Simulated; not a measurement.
The system is CsI.

```
Cs I
1.0
     4.56670    0.00000    0.00000
     0.00000    4.56670    0.00000
     0.00000    0.00000    4.56670
Cs I
1 1
Direct
  0.00000 0.00000 0.00000
  0.50000 0.50000 0.50000
```

Program: an electronic-structure code. Alike in all runs: potentials or basis built-in PAW; cell as given; k mesh 6 × 6 × 6.

Problem. Order these runs on this cell by their band gap on the k mesh, lowest first.
A. level LDA; spin SOC, no magnetisation; cutoff (eV) 420; smearing fermi-dirac 0.05 eV; points for each segment of the path 14
B. level revPBE; spin off; cutoff (eV) 420; smearing fermi-dirac 0.05 eV; points for each segment of the path 14
C. level r2SCAN; spin off; cutoff (eV) 500; smearing fixed

Solution. A (3.28 eV), B (4.11 eV), C (4.62 eV).

Caveats: spin-orbit coupling is left out, which moves the levels of the heavy elements (some runs).

A k mesh can miss the band edges.

Runs at the PBE level aren't shown here.

Time and hardware: 3 timed runs behind this (inputs of 2 atoms) needed 3.3 to 45 s of wall time each, on 2 threads of Arm Neoverse V2. The hosts were shared, so the times are rough. The program was a development build.
